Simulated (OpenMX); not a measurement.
# ZnO (zincite) in OpenMX: convergence with VNA

Input of the first run (VNA 1 3); the others differ in this setting and in those tied to it:

File ZnO.dat:

```
System.CurrrentDirectory             ./
System.Name                          ZnO
DATA.PATH                            ./DFT_DATA13
level.of.stdout                      1
level.of.fileout                     1
Species.Number                       2
<Definition.of.Atomic.Species
  Zn  Zn6.0H-s2p2d1          Zn_CA13H
  O   O6.0-s2p2              O_CA13
Definition.of.Atomic.Species>

Atoms.Number                         4
Atoms.SpeciesAndCoordinates.Unit     FRAC
<Atoms.SpeciesAndCoordinates
    1  Zn    0.6609350000    0.3251330000   -0.0085290000  10.000 10.000
    2  Zn    0.2839310000    0.6293160000    0.5048460000  10.000 10.000
    3  O     0.3477620000    0.6902320000    0.8662130000   3.000  3.000
    4  O     0.6476550000    0.3489440000    0.3812770000   3.000  3.000
Atoms.SpeciesAndCoordinates>

Atoms.UnitVectors.Unit               Ang
<Atoms.UnitVectors
     3.2493080000    0.0000000000    0.0000000000
    -1.6246540000    2.8139832727    0.0000000000
     0.0000000000    0.0000000000    5.2057090000
Atoms.UnitVectors>

scf.XcType                           LDA
scf.SpinPolarization                 off
scf.ElectronicTemperature            580.226
scf.energycutoff                     500.0
scf.maxIter                          100
scf.EigenvalueSolver                 band
scf.Kgrid                            7 7 5
scf.Mixing.Type                      rmm-diisk
scf.Init.Mixing.Weight               0.05
scf.Min.Mixing.Weight                0.001
scf.Max.Mixing.Weight                0.3
scf.Mixing.History                   25
scf.Mixing.StartPulay                8
scf.criterion                        1.0e-8
scf.stress.tensor                    on
MD.Type                              nomd
scf.BufferL.VNA                      1
scf.RadialF.VNA                      3
```

Potentials or basis: OpenMX 2013 LDA set, Zn6.0H-s2p2d1, O6.0-s2p2, grid cutoff 500 Ry.

Command:

```sh
$ openmx ZnO.dat -nt 1 > ZnO.std
```

The cell isn't the ideal one: atoms moved at random, drawn with an rms of 0.15 Å.

Hardware: 1 thread of Intel(R) Xeon(R) Processor @ 2.50GHz (Skylake/Cascade Lake) (shared host).

**Question.** The values tried are 1 3, 2 4, 3 6, 4 8, 5 10, 6 12, 6 16, loosest first. From which on does the gap on the mesh stay within 0.01 eV of the tightest run that finished?

**Answer.** From 5 10 on.

```tsv
VNA	energy less the tightest run, at zero smearing (meV/atom)	pressure (GPa)	largest force (eV/Å)	gap on the mesh (eV)	SCF cycles	CPU time (s)	peak memory (GiB)
1 3	46.22	-1.94	1.367	0.872	17	140	0.55
2 4	22.05	-2.03	1.374	0.839	19	160	0.55
3 6	6.45	-2.60	1.374	0.960	19	160	0.56
4 8	-2.45	-2.93	1.374	0.945	19	170	0.57
5 10	-0.07	-2.88	1.370	0.928	19	170	0.62
6 12	0.61	-2.84	1.369	0.934	19	190	0.66
6 16	0.00	-2.85	1.369	0.934	19	220	0.69
```

Against the tightest run, the energy stays within 1 meV/atom from 5 10 on; the pressure stays within 0.1 GPa from 4 8 on; the largest force stays within 0.005 eV/Å from 4 8 on. The tightest run that finished is the yardstick and may itself not be fully converged.

Caveat, for the tightest run too: the transition metal has a single d function, too few for pressures, volumes and moments; the basis of atomic orbitals isn't converged, which shifts pressures, moduli and gaps.
